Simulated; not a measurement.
**Stress against strain in RbLuSe2**

```yaml
crystal:
  lattice:
    - [2.06470, 1.19206, 7.87133]
    - [-2.06470, 1.19206, 7.87133]
    - [0.00000, -2.38411, 7.87133]
  atoms:
    - { symbol: Rb, position: [0.00000, 0.00000, 0.00000] }
    - { symbol: Lu, position: [0.50000, 0.50000, 0.50000] }
    - { symbol: Se, position: [0.23179, 0.23179, 0.23179] }
    - { symbol: Se, position: [0.76821, 0.76821, 0.76821] }
```

Atom numbers follow the list: Rb1, Lu2, Se3, Se4.

Structure: COD 4318778, as refined from experiment and not relaxed.

No spin–orbit coupling, which matters for the heavy atoms here.

Method: DFT, PBEsol, all-electron LAPW, scalar-relativistic.

The runs use a Γ-centred 7×7×7 k mesh, Fermi–Dirac smearing of 0.03 eV, basis error target 1 meV/atom, no spin polarisation.

The strain is applied along the Cartesian axes of the cell as listed (γ is the engineering shear, twice εxy = εyz = εzx). Fractional coordinates are held (clamped ions).

σ is the change of stress from the unstrained cell, whose pressure is -1.10 GPa (positive in compression); in σ tension is positive, so slopes are stress–strain coefficients at that pressure.

Only quantities that a quadratic follows smoothly over the whole series are listed; rougher ones are left out.

| γ | σxy (GPa) | σyz (GPa) |
| --- | --- | --- |
| -0.0200 | -0.85 | -0.78 |
| -0.0100 | -0.41 | -0.38 |
| 0.0000 | 0.00 | 0.00 |
| 0.0200 | 0.76 | 0.71 |

(1) Fit the series and read off the stiffness at zero strain.

(2) One run, at γ = 0.0100, is withheld. Predict its row.

Answers

(1) Least-squares fits y = p0 + p1 x + p2 x² to the rows give σxy (GPa): p1 = 40.2, p2 = -120; σyz (GPa): p1 = 37.2, p2 = -89.

(2) The fits give 0.39, 0.36; the run gave 0.39, 0.36.

Run times: 5 timed runs behind this (inputs of 4 atoms) took 2.4 to 2.7 min of wall time each (median 2.5 min), on one thread of Arm Neoverse V1 or Intel Xeon 6975P-C (Granite Rapids). Launch command: `dft run input.yaml --threads 1 --pin off --max-ram 4096MiB --backend cpu --events-out ev --progress --plain --runs-dir out`. The hosts were shared with other jobs. The program was a development build.
